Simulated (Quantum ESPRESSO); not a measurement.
## CuTe: single point with PBE

CuTe:

```
Cu Te
1.0
    -1.94838    2.01497   -2.64115
    -1.94838    2.01497    2.64115
     3.89676    4.02993    0.00000
Cu Te
2 2
Direct
  0.64692 0.49028 0.17625
  0.24619 0.43444 0.70207
  0.28395 0.37072 0.28904
  0.82294 0.70456 0.83264
```

The cell comes from a database or a generator and needn't be the stable form of this composition.

```json
{
 "Program": "Quantum ESPRESSO 7.5",
 "Task": "single point",
 "Functional": "PBE",
 "Potentials or basis": "SSSP 1.3 efficiency PBE",
 "Cutoff": "748 eV",
 "Density cutoff": "5987 eV",
 "k mesh": "7 × 7 × 5",
 "Occupations": "fermi-dirac, width 0.05 eV",
 "Spin": "no spin polarisation",
 "Mixing beta": "0.5",
 "Most SCF iterations": "120",
 "SCF threshold": "8e-10 Ry"
}
```

- Pressure: 93.8 GPa
- Largest force: 60.261 eV/Å
- Band gap on the k mesh: none (metal or under the smearing width)

Forces in eV/Å, atoms in the order of the input:
```
Cu  -47.420  20.909 -24.564
Cu   -2.840   0.339  -9.145
Te   51.471 -20.600  23.617
Te   -1.211  -0.648  10.092
```

Stress tensor (GPa, compression positive):
```
176.56 -38.29  80.89
-38.29  34.61 -22.50
 80.89 -22.50  70.13
```

Levels at points of the mesh, in eV from the Fermi level:
| k point | band 14 | band 15 | band 16 | band 17 | band 18 | band 19 | band 20 | band 21 |
| --- | --- | --- | --- | --- | --- | --- | --- | --- |
| (0.00, 0.00, 0.00) | -1.77 | -0.93 | -0.28 | 0.55 | 1.86 | 2.33 | 3.76 | 4.69 |

It took 82 s on 1 thread of AMD EPYC 9R45 96-Core Processor (Zen 5), with other jobs on the host, peak memory 0.52 GiB.

Caveat: the pressure on the cell as given is tens of GPa; forces of over 1 eV/Å show positions far from the minimum, so gaps and moduli don't describe the material at rest. The run has no spin-orbit coupling, so splittings on Te are missing.
